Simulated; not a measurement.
TiZn3: enthalpy under pressure, worked through

Theory: DFT PBEsol, scalar-relativistic, plane waves, PAW. Run with 420 eV cutoff, 10×10×10 k-mesh, Gaussian smearing of 0.10 eV, no spin polarisation.

Starting point, cell and atoms relaxed:

```
Ti Zn
1.0
     3.85518    0.00000    0.00000
     0.00000    3.85518    0.00000
     0.00000    0.00000    3.85518
Ti Zn
1 3
Cartesian
  0.0000 0.0000 0.0000
  0.0000 1.9276 1.9276
  1.9276 0.0000 1.9276
  1.9276 1.9276 0.0000
```

Cell and atoms were relaxed at each target pressure within the start's symmetry (Pm-3m), at zero temperature; other phases can be more stable under pressure. H = E + PV with P the target; E is the free energy at the smearing used, whose derivative the pressure is, per atom and counted from zero pressure. The mesh named is that at zero pressure; some other pressures ran on another.

```csv
P (GPa),V (Å³/atom),E − E0 (meV),H − H0 (meV)
0,14.324,0.0,0.0
1,14.199,0.4,89.0
4,13.857,5.7,351.7
12,13.141,40.9,1025.1
25,12.288,136.9,2054.2
50,11.186,388.3,3879.1
90,10.080,860.6,6522.7
```

Thermodynamics gives dH/dP = V along a relaxed path. Integrate V over P by the trapezoid rule and compare with the computed enthalpies.

With 1 eV/Å³ = 160.22 GPa, each step adds the mean volume times ΔP / 160.22:
| P (GPa) | ∫V dP (meV) | H − H0 (meV) | difference (meV) |
| --- | --- | --- | --- |
| 1 | 89.0 | 89.0 | 0.0 |
| 4 | 351.7 | 351.7 | 0.0 |
| 12 | 1025.7 | 1025.1 | 0.6 |
| 25 | 2057.4 | 2054.2 | 3.2 |
| 50 | 3888.7 | 3879.1 | 9.7 |
| 90 | 6543.3 | 6522.7 | 20.5 |

V(P) curves upward, so the trapezoid rule runs high; integrating a smooth curve through the same points (P as a polynomial of degree 4 in ln V) puts that excess at about 20.4 meV at 90 GPa, against the 20.5 meV found.

At 90 GPa, how much of the enthalpy change is stored energy and how much is the PV term?

E rises by 861 meV/atom and PV is 90 × 10.080 / 160.22 = 5662 meV/atom, so PV makes 87 % of ΔH. So between rival structures at high pressure a small difference in volume can outweigh the difference in energy: 1 % of this volume is worth 56.6 meV/atom at this pressure.

What bulk modulus do the lowest pressures give?

From the pressures that the runs reached, -1.00 GPa (14.450 Å³) and 1.01 GPa (14.199 Å³), B = −ΔP/Δln V = 2.01 / 0.0176 = 115 GPa, a mean over that range.

Cost: 8 of the runs behind this (inputs of 4 atoms) took 7.8 to 32 s of wall time each (median 15 s), on one thread of Arm Neoverse V1 or Intel Xeon Platinum 8488C (Sapphire Rapids). Of these: PBEsol cell relaxation, 32 s. Launch command: `dft run input.yaml --threads 1 --pin off --max-ram 2560MiB --backend cpu --events-out ev --progress --plain --runs-dir out`. The hosts were shared, so the times are rough. The program was a development build.
